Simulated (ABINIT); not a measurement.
Crystal: LaAs.

```xyz
2
Lattice="0.0000 3.0755 3.0755 3.0755 0.0000 3.0755 3.0755 3.0755 0.0000" Properties=species:S:1:pos:R:3 pbc="T T T"
La    3.0755    3.0755    3.0755
As    0.0000    0.0000    0.0000
```

* Program: ABINIT 10.8.3 (patched build)
* Task: single point
* Functional: PBE
* Potentials or basis: JTH PAW PBE v2.0
* Cutoff: 544 eV
* k mesh: 8 × 8 × 8
* Occupations: fermi-dirac, width 0.05 eV
* Spin: no spin polarisation

On this cell: pressure 1.6 GPa; largest force zero by symmetry; band gap on the k mesh none (metal or under the smearing width).

The same run follows on a disturbed copy (atoms moved at random, drawn with an rms of 0.05 Å):

```
CELL_PARAMETERS angstrom
0.00000 3.07550 3.07550
3.07550 0.00000 3.07550
3.07550 3.07550 0.00000
ATOMIC_POSITIONS crystal
La 0.49137 0.49363 0.50858
As 0.00824 0.99519 0.00757
```

Question: What does the disturbed cell give?

Answer: The energy (extrapolated to zero smearing) moves by +3.8 meV/atom; pressure 1.6 GPa; largest force 0.214 eV/Å; band gap on the k mesh none (metal or under the smearing width).

Forces in eV/Å, atoms in the order of the input:
```
La   0.005  0.141  0.161
As  -0.005 -0.141 -0.161
```

Stress tensor (GPa, compression positive):
```
 1.49  0.00  0.00
 0.00  1.68 -0.07
 0.00 -0.07  1.75
```

Run times: of two timed runs behind this (PBE single point; inputs of 2 atoms), the shorter took 48 s of wall time and the longer 6.6 min, on one thread of Arm Neoverse V1. Launch command: `abinit run.abi > log 2>&1`. The hosts were shared, so the times are rough.
